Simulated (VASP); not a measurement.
The system is DyN.

```xyz
2
Lattice="0.0000 2.4525 2.4525 2.4525 0.0000 2.4525 2.4525 2.4525 0.0000" Properties=species:S:1:pos:R:3 pbc="T T T"
Dy    0.0000    0.0000    0.0000
N     2.4525    2.4525    2.4525
```

```yaml
Program: VASP 6.6.1
Task: relaxation of cell and atoms
Functional: vdW-DF
Potentials_or_basis: VASP PAW PBE potentials, release 64 (Dy, N)
Cutoff: 600 eV
k_mesh: 9 × 9 × 9
Occupations: fermi-dirac, width 0.05 eV
Spin: collinear spin, ferromagnetic start
Starting_moments: "[5.0, 0.0] μB"
```

At the start: pressure 4.6 GPa; volume 14.75 Å³/atom.

Task: How do energy, volume and symmetry change on relaxing?

Result: Over 3 steps the energy falls by 6.7 meV/atom and the volume is 15.23 Å³/atom (+3.3 %); space group Fm-3m (No. 225, to 0.05 Å); moment 5.01 μB per cell.

The path:
```csv
step,energy change (eV),largest force (eV/Å),pressure (GPa),volume (Å³)
1,0.0000,0.0000,4.64,29.50
2,-0.0029,0.0000,-3.68,31.36
3,-0.0134,0.0000,-0.06,30.47
```

Final structure:
```yaml
crystal:
  lattice:
    - [0.00000, 2.47893, 2.47893]
    - [2.47893, 0.00000, 2.47893]
    - [2.47893, 2.47893, 0.00000]
  atoms:
    - { symbol: Dy, position: [0.00000, 0.00000, 0.00000] }
    - { symbol: N, position: [0.50000, 0.50000, 0.50000] }
```

Caveat: the magnetic or orbital state may not be the lowest; the PAW data sets were made with another functional, which shifts forces and pressure a little; without U or exact exchange the f levels are misplaced, which can close gaps and shift moments and volumes.

Time and hardware: the vdW-DF cell relaxation behind this (2 atoms in its input) needed 8.1 min on one MPI rank of Intel Xeon 6975P-C (Granite Rapids). The command was `mpirun -np 1 vasp_std > vasp.out`. The host was shared with other jobs, which can slow a run.
